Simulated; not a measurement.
One structure, 3 elements: Ca4As2O, Sr4As2O, Ba4As2O

Plane-wave DFT with scalar-relativistic PAW potentials, cutoff 420 eV, Γ-centred meshes chosen by cell and gap, Gaussian smearing with energies taken to zero width. Every cell was relaxed (cell and atoms) in a run of its own, within the symmetry of its start. Functional: PBE.

All members share space group I4/mmm and the same sites; only the element on one set of sites changes (Ca, Sr, Ba). Members needn't be the stable form of their composition. Energies over the elements, where given, are against the elements' standard states in the same functional (H₂, N₂, O₂ and halogens uncorrected, Hg as a solid). The first member:

Space group I4/mmm (No. 139). a = 4.557 Å, b = 4.557 Å, c = 15.480 Å, α = 90.00°, β = 90.00°, γ = 90.00°
| atom | site | symmetry | x | y | z |
| --- | --- | --- | --- | --- | --- |
| Ca | 4e | 4mm | 0.5000 | 0.5000 | 0.1717 |
| Ca | 4c | mmm. | 0.5000 | 0.0000 | 0.0000 |
| As | 4e | 4mm | 0.5000 | 0.5000 | 0.3628 |
| O | 2b | 4/mmm | 0.5000 | 0.5000 | 0.0000 |

| compound | V (Å³/atom) | a (Å) | c (Å) | gap on mesh (eV) | energy over elements (eV/atom) |
| --- | --- | --- | --- | --- | --- |
| Ca4As2O | 22.97 | 4.557 | 15.480 | 1.23 | -1.717 |
| Ba4As2O | 33.35 | 5.180 | 17.401 | 0.70 | -1.529 |

Task: Predict the member with Sr.

Result: V (Å³/atom) 27.88, a (Å) 4.872, c (Å) 16.442, gap on mesh (eV) 1.21, energy over elements (eV/atom) -1.612. Interpolating linearly in period between Ca and Ba would give 28.16 Å³/atom (1.0 % too large) and a gap of 0.96 eV, with -1.623 eV/atom over the elements. Over the whole series the volume grows at each step down the group; the gap narrows; binding against the elements weakens.

Spin-orbit coupling is left out, which matters for the bands of heavy elements.

Time and hardware: 8 timed runs behind this took 2.9 to 43 s of wall time each (median 22 s), on 1 to 4 threads of various Arm Neoverse and Intel Xeon processors (where recorded). Launch command of the longest: `dft run input.yaml --threads 4 --pin off --max-ram 9216MiB --backend cpu --events-out ev --progress --plain --runs-dir out`. Some hosts were shared, so the times are rough. The program was a development build.
